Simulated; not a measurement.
Clamped-ion strain scan in RbIO₃

Method: DFT PBE, scalar-relativistic, plane waves, PAW. Cutoff 420 eV, Γ-centred 6×6×6 k-points, Gaussian smearing of 0.05 eV. No spin polarisation. Energies are free energies at this smearing, counted from the undisturbed cell; pressure is positive in compression.

The undisturbed cell (as given, not relaxed at this level; it stands at 4.0 GPa, and it needn't be the usual structure):

```xyz
5
Lattice="3.1877 1.8404 2.6221 -3.1877 1.8404 2.6221 0.0000 -3.6809 2.6221" Properties=species:S:1:pos:R:3 pbc="T T T"
Rb    0.0000    0.0000    4.0562
I     0.0000    0.0000    0.0083
O    -1.8024    1.0406    1.7699
O     0.0000   -2.0812    1.7699
O     1.8024    1.0406    1.7699
```

The cell is strained by ε times the Voigt pattern (1, 0, 0, 0, 0, 0) (xx, yy, zz, yz, xz, xy; engineering shear) with fractional coordinates fixed.

```csv
ε,ΔE (meV/atom)
-0.0200,14.7
-0.0100,6.2
0.0000,0.0
0.0050,-2.2
0.0150,-5.2
0.0200,-5.8
```

Q: Predict the pressure (GPa) at each point.

A:
```
      ε  pressure (GPa)
-0.0200             6.3
-0.0100             5.1
 0.0000             4.0
 0.0050             3.5
 0.0150             2.5
 0.0200             2.0
```

Timing: 6 of the runs behind this (PBE single point; inputs of 5 atoms) needed 14 to 30 s of wall time each (median 30 s), on one thread (processor not recorded). The program was a development build.
